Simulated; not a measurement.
## LaIn under changes of volume

One of the cells (30.910 Å³/atom); the others are scaled copies at fixed shape and fractional positions:

```
La In
1.0
     3.95408    0.00000    0.00000
     0.00000    3.95408    0.00000
     0.00000    0.00000    3.95408
La In
1 1
Direct
  0.50000 0.50000 0.50000
  0.00000 0.00000 0.00000
```

The cell comes from a database or a generator and needn't be the stable form of this composition.

- Program: an electronic-structure code
- Functional: PBE
- Potentials or basis: all-electron LAPW, scalar-relativistic
- Cutoff: 160 eV (chosen from the basis error)
- Basis error allowed: 0.0005 eV/atom
- k mesh: 7 × 7 × 7
- Occupations: fermi-dirac, width 0.05 eV
- Spin: no spin polarisation

```tsv
volume (Å³/atom)	energy over the lowest point (meV/atom)	pressure (GPa)
29.056	23.72	3.9
29.674	?	?
30.292	3.54	1.4
30.910	0.00	0.4
31.529	0.27	-0.5
32.147	4.01	-1.4
32.765	10.88	-2.2
```

Q: What does the run at 29.674 Å³/atom give?

A: Energy over the lowest point 11.30 meV/atom; pressure 2.6 GPa.

Worked out: A Birch-Murnaghan fit of order 3 (a polynomial in V^(-2/3)) to the other rows has its minimum at 31.17 Å³/atom with B0 = V·E''(V) = 48 GPa and B' = 4.0. It gives 11.30 meV/atom at 29.674 Å³/atom, against the run's 11.30, and -dE/dV = 2.6 GPa, against 2.6.

Energies are extrapolated to zero smearing.

Time and hardware: 7 timed runs behind this (PBE single point; inputs of 2 atoms) took 2.1 to 3.5 s of wall time each (median 3 s), on 2 threads of Intel Xeon 6975P-C (Granite Rapids). Launch command: `dft run input.yaml --threads 2 --pin off --max-ram 6144MiB --backend cpu --events-out ev --progress --plain --runs-dir out`. The hosts were shared with other jobs. The program was a development build.
